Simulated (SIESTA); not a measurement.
CaS (Oldhamite):

```
Ca S
1.0
     0.00000    2.84300    2.84300
     2.84300    0.00000    2.84300
     2.84300    2.84300    0.00000
Ca S
1 1
Direct
  0.00000 0.00000 0.00000
  0.50000 0.50000 0.50000
```

Base run:

| Quantity | Value |
| --- | --- |
| Program | SIESTA 5.4.2 |
| Functional | vdW-DF-cx |
| Potentials or basis | PseudoDojo 0.4 standard (PBE files) |
| Basis | DZP (energy shift 0.003 Ry; two zetas on semicore shells; d shell added on Ca) |
| Grid cutoff | 800 Ry |
| Energy shift | 0.003 Ry |
| k mesh | 8 × 8 × 8 |
| Occupations | fermi-dirac, width 0.05 eV |
| Spin | no spin polarisation |

Its results: band gap on the k mesh 2.32 eV, indirect (least direct gap 3.15 eV); pressure -1.0 GPa.

**Question.** The run is repeated on the same cell with these changes: functional from vdW-DF-cx to PBE. What comes out?

**Answer.** Band gap on the k mesh 2.34 eV, indirect (least direct gap 3.17 eV); pressure 0.8 GPa.

Caveats: the basis of atomic orbitals isn't converged, which shifts pressures, moduli and gaps; the potentials were made for another functional, which shifts forces and pressure (some runs); the basis holds too few empty states to meet the f-sum rule, so the spectrum is short of weight at high energy (some runs).

Time and hardware: of two timed runs behind this (inputs of 2 atoms), the shorter took 49 s of wall time and the longer 54 s, on one thread of Arm Neoverse V1 or Arm Neoverse V2. Among them: vdW-DF-cx band structure, 54 s. Launch command: `siesta CaS.fdf > CaS.out 2>&1`. The hosts were shared, so the times are rough.
